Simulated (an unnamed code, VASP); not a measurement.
MnS: VASP beside the unnamed code

```xyz
2
Lattice="0.0000 2.3441 2.3441 2.3441 0.0000 2.3441 2.3441 2.3441 0.0000" Properties=species:S:1:pos:R:3 pbc="T T T"
Mn    0.0000    0.0000    0.0000
S     2.3441    2.3441    2.3441
```

Alike in both runs: task single point; functional PBE; k mesh 12 × 12 × 12; occupations gaussian, width 0.05 eV; no spin polarisation.

|  | VASP | unnamed code |
| --- | --- | --- |
| version | VASP 6.6.1 | unnamed code |
| potentials or method | VASP PAW PBE potentials, release 64 (Mn_pv, S) | scalar-relativistic, plane waves, PAW |
| plane-wave cutoff (eV) | 520 | 420 |
| valence electrons in the cell | 19 | 21 |

|  | VASP | unnamed code | unnamed code less VASP |
| --- | --- | --- | --- |
| gap on the k mesh at the Fermi level (eV) | none | none | - |
| pressure (GPa) | 0.5 | 0.4 | -0.07 |

A gap of «none» marks a metal or a gap that the smearing closes. With one functional, cell and mesh, what is left measures potentials, basis and numerics. The two sets of potentials don't hold the same shells in valence.

Caveats: the run has no spin polarisation; semilocal functionals often make such compounds metallic where correlation or magnetic order opens a gap, which also shifts bond lengths. Spin polarisation is off, so any magnetic state and its effect on volume and gap are missing. With open d or f shells a metallic result of PBE can be an artefact of self-interaction; +U or a hybrid may open a gap.

How long it took:

|  | VASP | unnamed code |
| --- | --- | --- |
| wall time | not given | 1.4 s |
| run on | 1 core | 1 thread |
| processor | AMD EPYC 7R43 (Zen 3) | Arm Neoverse V2 |
| launch command | `mpirun -np 1 vasp_std > vasp.out` | `dft run input.yaml --threads 1 --pin off --max-ram 2560MiB --backend cpu --events-out ev --progress --plain --runs-dir out` |

Each run was timed once on a host shared with other jobs, which can slow it. A time includes anything else that the run computed. The unnamed code was a development build. These times show the scale of the cost.
